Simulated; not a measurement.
**LaAs**

```yaml
crystal:
  lattice:
    - [0.00000, 3.06250, 3.06250]
    - [3.06250, 0.00000, 3.06250]
    - [3.06250, 3.06250, 0.00000]
  atoms:
    - { symbol: La, position: [0.00000, 0.00000, 0.00000] }
    - { symbol: As, position: [0.50000, 0.50000, 0.50000] }
```

Atoms are numbered in the order listed.

Conventional cell: a = 6.125 Å, b = 6.125 Å, c = 6.125 Å, α = 90.00°, β = 90.00°, γ = 90.00°. La (atom 1) is surrounded by 6 As at 3.06 Å. Around As (atom 2) lie 6 La at 3.06 Å.

The cell is COD entry 9008656, as deposited and not checked against the literature; nothing was relaxed.

No spin–orbit coupling, which matters for the heavy atoms here.

Methods: DFT, PBE, all-electron LAPW, scalar-relativistic; DFT, PBE, PAW with the program's default frozen-core files, scalar-relativistic.

For LAPW: a Γ-centred 12×12×12 k mesh, Fermi–Dirac smearing of 0.05 eV, basis error target 1 meV/atom, no spin polarisation. PAW takes a cutoff of 420 eV at this cell. The runs share mesh, smearing and spin set-up. Values come from LAPW unless marked.

```yaml
Pressure_at_this_cell: 2.38 GPa
Band_gap: none at this level of theory (metallic, semimetallic, or a small gap that the functional closes)
Density_of_states_at_the_Fermi_level_0.2_eV_bin: 0.08 states/eV per cell
Löwdin_charges_with_0.02_e_of_the_cell_spilling_out_of_the_atomic_basis_so_their_sizes_and_signs_hang_on_that_basis: La1 0.44, As2 -0.42 e
Bader_charges_from_the_PAW_run: La1 +1.55, As2 -1.55 e
Volume_per_atom: 28.72 Å³
```

Timing: of two timed runs behind this (inputs of 2 atoms), the shorter took 9.5 s of wall time and the longer 10 s, on one thread (processor not recorded). The program was a development build.
